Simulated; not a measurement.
Crystal: NiSe (Sederholmite).

```
CELL_PARAMETERS angstrom
3.66130 0.00000 0.00000
-1.83065 3.17078 0.00000
0.00000 0.00000 5.35620
ATOMIC_POSITIONS crystal
Se 0.66667 0.33333 0.75000
Se 0.33333 0.66667 0.25000
Ni 0.00000 0.00000 0.50000
Ni 0.00000 0.00000 0.00000
```

```yaml
Program: an electronic-structure code
Task: relaxation of cell and atoms
Functional: PBEsol
Dispersion: D3(BJ)
Potentials_or_basis: built-in PAW
Cutoff: "420 eV (not typed: the program's choice for these potentials)"
k_mesh: 8 × 8 × 5
Occupations: fermi-dirac, width 0.05 eV
Spin: collinear spin, ferromagnetic start
Starting_moments: "[0.0, 0.0, 1.0, 1.0] μB"
```

At the start: volume 15.55 Å³/atom.

Task: How do energy, volume and symmetry change on relaxing?

Result: It ends after 5 steps and the volume is 14.31 Å³/atom (-7.9 %); space group P6_3/mmc (No. 194, to 0.05 Å); moment 0.00 μB per cell.

The path:
```csv
step,energy change (eV),largest force (eV/Å),volume (Å³)
1,0.0000,0.0000,62.18
2,-0.1682,0.0000,58.18
3,-0.1789,0.0000,57.05
4,-0.1792,0.0000,57.24
5,-0.1778,0.0000,57.24
```

Final structure:
```xyz
4
Lattice="3.6080 0.0000 0.0000 -1.8040 3.1247 0.0000 0.0000 0.0000 5.0777" Properties=species:S:1:pos:R:3 pbc="T T T"
Se    1.8040    1.0416    3.8082
Se    0.0000    2.0831    1.2694
Ni    0.0000    0.0000    2.5388
Ni    0.0000    0.0000    0.0000
```

Caveat: the plane-wave basis is chosen anew once the cell has moved, so the energies of steps on either side of that aren't comparable; the PAW data sets come from PBE, with cores solved anew for the run's functional, which leaves a small shift of forces and pressure; the starting moments weren't kept.

Time and hardware: the PBEsol+D3(BJ) cell relaxation behind this (4 atoms in its input) took 24 s on 2 threads of Arm Neoverse V2, with a peak memory of 0.41 GiB. Command: `dft run input.yaml --threads 2 --pin off --max-ram 5120MiB --backend cpu --events-out ev --progress --plain --runs-dir out`. The host was shared, and the program was a development build.
